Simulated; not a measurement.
# CaMn₂P₂: which magnetic state is lowest?

Theory: DFT PBE, scalar-relativistic, plane waves, PAW.

```
Ca Mn P
1.0
     3.79455    0.00000    0.00000
    -1.89728    3.28618    0.00000
     0.00000    0.00000    6.78174
Ca Mn P
1 2 2
Direct
  0.00000 0.00000 0.00000
  0.33333 0.66667 0.61665
  0.66667 0.33333 0.38335
  0.66667 0.33333 0.71801
  0.33333 0.66667 0.28199
```

```json
{
 "plane-wave cutoff": "420 eV",
 "Γ-centred k-mesh": "12×12×6",
 "occupation rule": "Gaussian smearing, 0.1 eV",
 "list of starting moments (μB, in atom order)": "0 4 4 0 0",
 "check for lower electronic states after the SCF": "off"
}
```

Each order was relaxed in cell and atoms. A propagation vector, in units of the reciprocal vectors, doubles the cell, which takes an equally dense mesh. Site moments are spin moments in atom-centred spheres that scale with the neighbour distance. The states are those that the runs reached from these starts; a lower one can exist.

Order the starts by the energy of the state that they reach, lowest first.
A. no spin
B. antiferromagnetic, doubled cell, propagation vector (0, 0, 1/2)
C. ferromagnetic

B (0.00 meV/atom), C (6.90 meV/atom), A (66.9 meV/atom).

```tsv
start	ends	energy above lowest (meV/atom)	site moments (μB)	gap on mesh (eV)	volume (Å³/atom)
no spin	non-magnetic	66.9	none over 0.05	metal	16.38
ferromagnetic	ferromagnetic	6.90	Mn +1.85 (×2), P -0.08 (×2)	metal	16.84
antiferromagnetic, doubled cell, propagation vector (0, 0, 1/2)	antiferromagnetic	0.00	Mn +1.91 (×2), P -0.08 (×2), Mn -1.91 (×2), P +0.08 (×2)	metal	16.87
```

Cost: 3 runs of about 7 core-minutes in all, on Arm Neoverse V2 (shared hosts).